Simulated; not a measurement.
# Zr3Si: the cost of one run

Computed with an electronic-structure code (DFT PBE, scalar-relativistic, plane waves, PAW, unless a step's input says otherwise).

## Step 1: Starting point

It takes space group P6_3/mmc (No. 194, hexagonal). The conventional cell has a = 6.117 Å, b = 6.117 Å, c = 4.971 Å, α = 90.00°, β = 90.00°, γ = 120.00°. Zr (site symmetry mm2) is surrounded by 8 Zr at 2.95 to 3.17 Å and 4 Si at 3.01 to 3.06 Å. Around Si (site symmetry -6m2) lie 12 Zr at 3.01 to 3.06 Å.

Coordinates:

```xyz
8
Lattice="6.1174 0.0000 0.0000 -3.0587 5.2978 0.0000 0.0000 0.0000 4.9711" Properties=species:S:1:pos:R:3 pbc="T T T"
Zr    1.5850    0.9151    3.7283
Zr    4.5324    0.9151    3.7283
Zr    3.0587    3.4676    3.7283
Zr    1.4737    4.3827    1.2428
Zr   -1.4737    4.3827    1.2428
Zr    0.0000    1.8302    1.2428
Si    3.0587    1.7659    1.2428
Si    0.0000    3.5319    3.7283
```

The start is a polymorph listed in a database, not an invented cell.

## Step 2: A first look at the guess

File input.yaml:

```yaml
crystal:
  lattice:
    - [6.11738403, 0.0, 0.0]
    - [-3.05869201, 5.29780997, 0.0]
    - [0.0, 0.0, 4.97108603]
  atoms:
    - { symbol: Zr, position: [0.345469, 0.1727345, 0.75] }
    - { symbol: Zr, position: [0.8272655, 0.1727345, 0.75] }
    - { symbol: Zr, position: [0.8272655, 0.654531, 0.75] }
    - { symbol: Zr, position: [0.654531, 0.8272655, 0.25] }
    - { symbol: Zr, position: [0.1727345, 0.8272655, 0.25] }
    - { symbol: Zr, position: [0.1727345, 0.345469, 0.25] }
    - { symbol: Si, position: [0.66666667, 0.33333333, 0.25] }
    - { symbol: Si, position: [0.33333333, 0.66666667, 0.75] }
basis:
  ecutwfc: 420
kpoints:
  mp_grid: { grid: [3, 3, 4] }
hamiltonian:
  xc: pbe
scf:
  occupations: { method: gaussian, width: 0.1 }
  lower_state_search: "off"
output:
  forces: true
  stress: true
  eigenvalues: true
```

Run with:

```bash
$ dft run input.yaml --threads 1 --pin off --max-ram 2560MiB --backend cpu --events-out ev --progress --plain --runs-dir out
```

**Question.** How long does this run take on 1 thread of Intel Xeon at 2.50GHz (Skylake/Cascade Lake), shared host, and how much memory does it need?

About 7.6 s, with a peak of 0.44 GiB.
